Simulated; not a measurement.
The cell is COD entry 1539294, as deposited and not checked against the literature; nothing was relaxed.

A run of the program printed the following.

```
K: projections on atomic orbitals take those of the free atom 1s2 2s2 2p6 3s2 3p6 4s1, of charge +0.00 (hamiltonian.pseudopotentials.projection_atoms)
Mg: projections on atomic orbitals take those of the free atom 1s2 2s2 2p6 3s2, of charge +0.00 (hamiltonian.pseudopotentials.projection_atoms)
H: projections on atomic orbitals take those of the free atom 1s1, of charge +0.00 (hamiltonian.pseudopotentials.projection_atoms)
LAPW: plane waves up to 7.984 Å⁻¹, error target 5.0e-4 eV per atom; small_component_spin mean_spin; H in spheres of 0.786 Å, 1 of its electrons in bands, Dirac shells []; Mg in spheres of 1.227 Å, 10 of its electrons in bands, Dirac shells []; K in spheres of 1.287 Å, 17 of its electrons in bands, Dirac shells []
Engine: dft
Pseudopotentials: kind: all_electron
Pseudopotential: K, LAPW, valence charge 17, Koelling and Harmon's equation, gaussian nucleus
Pseudopotential: Mg, LAPW, valence charge 10, Koelling and Harmon's equation, gaussian nucleus
Pseudopotential: H, LAPW, valence charge 1, Koelling and Harmon's equation, gaussian nucleus
Functional definition: PBE
  parameter kappa = 0.804
  parameter beta = 0.06672455060314922
  exchange = pbe_x(kappa = kappa, mu = beta*pi^2/3)
  correlation = pbe_c(beta = beta)
Crystal: 5 atoms, lattice volume = 65.208 Å³
Basis set: ecut = 242.88905484509158 eV, 587 PW (Γ), exchange–correlation at level 2
Bands: 20, of which v1, the nominal top of the filled ones, is band 15 counted from 1 (14 counted from 0)
Symmetry: 48 space group operations
Space group: Pm-3m (ITA 221), of the structure as read, at distance tolerance 4.0e-5 Å
k-points: 20 of 216
Non-local potential: K, projectors of the file, none
Non-local potential: Mg, projectors of the file, none
Non-local potential: H, projectors of the file, none
Initial density: superposition of atomic densities (chi_scale 0.1, normalization cell, long waves kept (reshape's long-wave potential 0.00 eV rms))
Initial wavefunctions: plane waves of lowest kinetic energy (no species holds an atomic orbital)
Functional: x = pbe(κ = 0.804, μ = 0.2195149727645171), c = pbe(β = 0.06672455060314922)
iter 1 solved again at ethr=7.36e-3 eV; its pass at ethr=1.00e-1 eV (dr2=2.21e0 eV) is discarded
SCF iter   1: F=—  HF=-21886.027182 eV  |F-HF|=—  |Δ(HF+E_count)|=         —  Δρ=5.32e-2  dr2=2.21e0  ethr=7.36e-3  ⟨swp⟩=2.0  Hψ=2586  notcnv=0
preconditioner: auto → Resta (q_TF=auto, 2.397 Å⁻¹)  ε∞=2.4  [insulator: Δε(μ)=3.581 eV  Ē_g=13.499 eV  σ=0.030 eV  W_gap=1.00  n_scr=18 (ndim 8)  ℏωp=15.9 eV  f_vac=0.000  D(μ)=0.00/eV (n_scr^D=0)  ε∞_Penn≈2.4]
SCF iter   2: F=—  HF=-21885.087419 eV  |F-HF|=—  |Δ(HF+E_count)|=   9.40e-1  Δρ=2.48e-2  dr2=5.19e-1  ethr=7.36e-3  ⟨swp⟩=3.0  Hψ=1231  notcnv=0
iter 3 solved again at ethr=4.57e-5 eV; its pass at ethr=1.73e-3 eV (dr2=1.37e-2 eV) is discarded
SCF iter   3: F=—  HF=-21884.912417 eV  |F-HF|=—  |Δ(HF+E_count)|=   1.75e-1  Δρ=3.77e-3  dr2=1.37e-2  ethr=4.57e-5  ⟨swp⟩=2.1  Hψ=2164  notcnv=0  defer=1
SCF iter   4: F=—  HF=-21884.923684 eV  |F-HF|=—  |Δ(HF+E_count)|=         —  Δρ=7.19e-4  dr2=4.43e-4  ethr=4.57e-5  ⟨swp⟩=3.2  Hψ=1278  notcnv=0
the basis was enlarged: its passes take 1.1 MiB over the memory plan, 2 of 2 planned eigensolver slots
SCF iter   5: F=—  HF=-21884.923445 eV  |F-HF|=—  |Δ(HF+E_count)|=   2.39e-4  Δρ=1.57e-4  dr2=2.57e-5  ethr=1.48e-6  ⟨swp⟩=3.0  Hψ=1180  notcnv=0
SCF iter   6: F=—  HF=-21884.923465 eV  |F-HF|=—  |Δ(HF+E_count)|=   2.02e-5  Δρ=5.53e-5  dr2=1.78e-6  ethr=8.58e-8  ⟨swp⟩=3.0  Hψ=1185  notcnv=0
SCF iter   7: F=—  HF=-21884.923466 eV  |F-HF|=—  |Δ(HF+E_count)|=   1.40e-6  Δρ=1.02e-5  dr2=5.20e-8  ethr=5.92e-9  ⟨swp⟩=3.0  Hψ=1183  notcnv=0
SCF iter   8: F=-21884.923466 eV  HF=-21884.923466 eV  |F-HF|=7.54e-9  |Δ(HF+E_count)|=   1.13e-7  Δρ=2.49e-6  dr2=3.12e-9  ethr=1.73e-10  ⟨swp⟩=3.0  Hψ=1220  notcnv=0
SCF 1 converged in 8 iterations: F = -21884.923466 eV  dr2 = 3.12e-9
NSCF: frozen V_eff on 57 k-points
SCF converged after 8 iterations
Free energy (F): -21884.923466 eV
Harris-Foulkes:  -21884.923466 eV  (|F-HF|=7.54e-9)
Internal energy: -21884.923466 eV  (E = F + TS)
E sigma→0 (E₀):  -21884.923466 eV
Fermi energy:    4.387584 eV
--- Per-component energies (eV) ---
  E_band       = -2780.259169
  E_kinetic    = 22003.203321
  E_xc         = -1387.992361
  E_electrostatic = -42500.134427  (all electrons and nuclei)
  E_smearing   = -0.000000  (= −TS)
  E_closure    = 0.000000  (closes the sum)
  E_atoms      = -21870.945990  (free atoms, spherical and without spin; not in F)
  Σ components = -21884.923466   (vs F -21884.923466, Δ=0.00e0)
  Basis errors (estimates in eV, not in F): energy 2.7e-4 per atom: plane waves 2.5e-4 (1.4e-4 summed), levels above the bands 2.3e-104, relativity 1.9e-9, radial functions 2.4e-5, core shells 1.5e-14; eigenvalues (radial functions only) 3.3e-5; not estimated: angular momenta, meshes, grids; target (lapw.basis_error) 5.0e-4; muffin-tin radii H 0.786 Å, Mg 1.227 Å, K 1.287 Å
--- Forces (eV/Å), atoms counted from 1 ---
  atom   1  K      0.00000000    -0.00000000     0.00000000
  atom   2  Mg     0.00000000    -0.00000000    -0.00000000
  atom   3  H      0.00000000     0.00000000    -0.00000000
  atom   4  H     -0.00000000    -0.00000000     0.00000000
  atom   5  H     -0.00000000    -0.00000000    -0.00000000
  max |Σ_I F_I| component: 7.49e-30 eV/Å
--- Stress (GPa, compression-positive) ---
       -0.045897      -0.000000       0.000000
       -0.000000      -0.045897       0.000000
        0.000000       0.000000      -0.045897
  P = ⅓ Tr σ = -0.0459 GPa (-0.459 kbar)
--- Band table (eV; the first three rows and the last of 20) ---
  k-point 0: bands = ["-343.6610", "-270.3611", "-270.3611", "-270.3611", "-71.0821", "-37.8369", "-37.8369", "-37.8369", "-25.7740", "-9.2321", "-9.2321", "-9.2321", "-2.2727", "2.7085", "2.7085", "9.0091", "9.0091", "9.0091", "11.3162", "11.3162"]
  k-point 1: bands = ["-343.6610", "-270.3611", "-270.3611", "-270.3611", "-71.0821", "-37.8372", "-37.8368", "-37.8368", "-25.7710", "-9.2950", "-9.2271", "-9.2271", "-2.0124", "2.2867", "2.8071", "8.9084", "8.9084", "9.1608", "10.6367", "11.5809"]
  k-point 2: bands = ["-343.6610", "-270.3611", "-270.3611", "-270.3611", "-71.0821", "-37.8380", "-37.8368", "-37.8368", "-25.7650", "-9.4160", "-9.2170", "-9.2170", "-1.3101", "1.2683", "3.0255", "8.6954", "8.6954", "9.5753", "9.8958", "12.1155"]
  k-point 19: bands = ["-343.6610", "-270.3611", "-270.3611", "-270.3611", "-71.0820", "-37.8382", "-37.8382", "-37.8382", "-25.7401", "-9.3662", "-9.3662", "-9.3662", "1.0970", "1.0970", "1.0970", "5.5930", "8.9022", "8.9022", "8.9022", "13.3421"]
--- Löwdin populations: 5 sites ---
  site symbol       q [e]
     0      K     18.3247
     1     Mg     10.5820
     2      H      1.6491
     3      H      1.6491
     4      H      1.6491
  spilling = 0.004295 (of n_electrons = 34.000000)
```

The cell and starting positions:

```
CELL_PARAMETERS angstrom
4.02500 0.00000 0.00000
0.00000 4.02500 0.00000
0.00000 0.00000 4.02500
ATOMIC_POSITIONS crystal
K 0.00000 0.00000 0.00000
Mg 0.50000 0.50000 0.50000
H 0.00000 0.50000 0.50000
H 0.50000 0.00000 0.50000
H 0.50000 0.50000 0.00000
```

Parts of the input that the log doesn't repeat:

```yaml
  band_path:
    path:
      - [0.0, 0.0, 0.0]
      - [0.0, 0.5, 0.0]
      - [0.5, 0.5, 0.0]
      - [0.0, 0.0, 0.0]
      - [0.5, 0.5, 0.5]
      - [0.0, 0.5, 0.0]
      - [0.5, 0.5, 0.5]
      - [0.5, 0.5, 0.0]
    npoints: 8
output:
  forces: true
  stress: true
  eigenvalues: true
  populations: true
  dos: { projected: true, de: 0.2, e_range: [-14, 8] }
```

Question: Write the input that produced this log.

Answer: 
```yaml
crystal:
  lattice:
    - [4.025, 0.0, 0.0]
    - [0.0, 4.025, 0.0]
    - [0.0, 0.0, 4.025]
  atoms:
    - { symbol: K, position: [0.0, 0.0, 0.0] }
    - { symbol: Mg, position: [0.5, 0.5, 0.5] }
    - { symbol: H, position: [0.0, 0.5, 0.5] }
    - { symbol: H, position: [0.5, 0.0, 0.5] }
    - { symbol: H, position: [0.5, 0.5, 0.0] }
kpoints:
  mp_grid: { grid: [6, 6, 6] }
  band_path:
    path:
      - [0.0, 0.0, 0.0]
      - [0.0, 0.5, 0.0]
      - [0.5, 0.5, 0.0]
      - [0.0, 0.0, 0.0]
      - [0.5, 0.5, 0.5]
      - [0.0, 0.5, 0.0]
      - [0.5, 0.5, 0.5]
      - [0.5, 0.5, 0.0]
    npoints: 8
scf:
  occupations: { method: fermi_dirac, width: 0.03 }
hamiltonian:
  xc: pbe
  pseudopotentials: { kind: all_electron, lapw: { basis_error: 0.0005 } }
output:
  forces: true
  stress: true
  eigenvalues: true
  populations: true
  dos: { projected: true, de: 0.2, e_range: [-14, 8] }
```
This is the input that was run; digits and keys that the log doesn't show could differ in an equivalent one.

Run time: the run behind this (5 atoms in its input) took 9.5 s (wall time) on 2 threads (processor not recorded). The program was a development build.
